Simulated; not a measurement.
# LaSi (Cmcm): other levels of theory at one geometry

The task here is to estimate one member of a computed series from the others.

Method: DFT at several levels, plane waves, PAW.

1 further run of the same task is left out (it didn't finish).

**The starting structure**

Symmetry: Cmcm, No. 63, orthorhombic system. The conventional cell has a = 4.587 Å, b = 13.464 Å, c = 6.639 Å, α = 90.00°, β = 90.00°, γ = 90.00°. Around La (site symmetry m2m) lie 6 Si at 3.17 to 3.23 Å. La (site symmetry m2m) has 8 Si at 3.14 to 3.24 Å and 5 La at 3.60 to 3.79 Å as nearest neighbours. Si (site symmetry m) has 2 Si at 2.48 to 2.60 Å and 7 La at 3.14 to 3.24 Å as nearest neighbours.

As a file:

```cif
data_structure
_symmetry_space_group_name_H-M 'Cmcm'
_symmetry_Int_Tables_number 63
_cell_length_a 4.5866
_cell_length_b 13.4644
_cell_length_c 6.6390
_cell_angle_alpha 90.000
_cell_angle_beta 90.000
_cell_angle_gamma 90.000
_cell_volume 410.00
loop_
_atom_site_label
_atom_site_type_symbol
_atom_site_symmetry_multiplicity
_atom_site_Wyckoff_symbol
_atom_site_fract_x
_atom_site_fract_y
_atom_site_fract_z
_atom_site_occupancy
La1 La 4 c 0.00000 0.72478 0.25000 1
La2 La 4 c 0.50000 0.94862 0.25000 1
Si1 Si 8 f 0.00000 0.90872 0.93708 1
```

An earlier run at PBE left this cell at 25.625 Å³/atom and 0.00 GPa (8×8×4 mesh), no gap.

Levels to run: PBE+SOC; r²SCAN; PBEsol; LDA. Hardware: 4 threads of Arm Neoverse V1, shared host.

Set-up of the first run:

input.yaml reads:

```yaml
crystal:
  lattice:
    - [2.2932988327, -6.7321905657, 0.0]
    - [2.2932988327, 6.7321905657, 0.0]
    - [0.0, 0.0, 6.6389898985]
  atoms:
    - { symbol: La, position: [0.2752207989, 0.7247792011, 0.25] }
    - { symbol: La, position: [0.7247792011, 0.2752207989, 0.75] }
    - { symbol: La, position: [0.5513837945, 0.4486162055, 0.25] }
    - { symbol: La, position: [0.4486162055, 0.5513837945, 0.75] }
    - { symbol: Si, position: [0.0912828287, 0.9087171713, 0.9370757358] }
    - { symbol: Si, position: [0.9087171713, 0.0912828287, 0.0629242642] }
    - { symbol: Si, position: [0.9087171713, 0.0912828287, 0.4370757358] }
    - { symbol: Si, position: [0.0912828287, 0.9087171713, 0.5629242642] }
basis:
  ecutwfc: 420
  ecutrho_ratio: 4
kpoints:
  mp_grid: { grid: [8, 8, 4] }
hamiltonian:
  xc: pbe
scf:
  occupations: { method: gaussian, width: 0.05 }
output:
  forces: true
  stress: true
  eigenvalues: true
  populations: true
  hubbard: { sites: [{ species: La, l: f }] }
  dos: { projected: true, de: 0.02 }
  write_density: true
  write_potential: true
  elf: true
  volumetric_format: npy
magnetization:
  noncollinear: true
  spin_orbit: true
```

Started as:

```sh
dft run input.yaml --threads 4 --pin off --max-ram 8192MiB --backend cpu --events-out ev --progress --plain --runs-dir out
```

Steps of the session up to this table: PBE+SOC; r²SCAN; PBEsol; LDA.

One of the session's tables, all rows but one given; the rest of the session is left out.

| level | pressure (GPa) |
| --- | --- |
| PBE | 0.0 |
| LDA | -4.1 |
| PBEsol | -2.5 |
| PBE+SOC | 0.0 |
| r²SCAN | ? |

Q: Estimate the row for r²SCAN from the others.

The run gave: pressure (GPa): 0.5. In the column «pressure (GPa)» it is the highest.

The pressure runs from -4.1 GPa (LDA) to 0.5 GPa (r²SCAN); a negative pressure means that level wants a smaller cell, a positive one a larger cell. Total energies of different levels have different zeros and can't be compared.

Wall times with 8 atoms in the input: LDA single point, 12 s; PBEsol single point, 14 s; r2SCAN single point, 29 s; PBE single point, 67 s; PBE single point with spin-orbit coupling, 2.2 min. They ran on 4 threads of Arm Neoverse V1. The times give a sense of scale, and aren't a controlled comparison. The machines were shared with other jobs. The program was a development build.
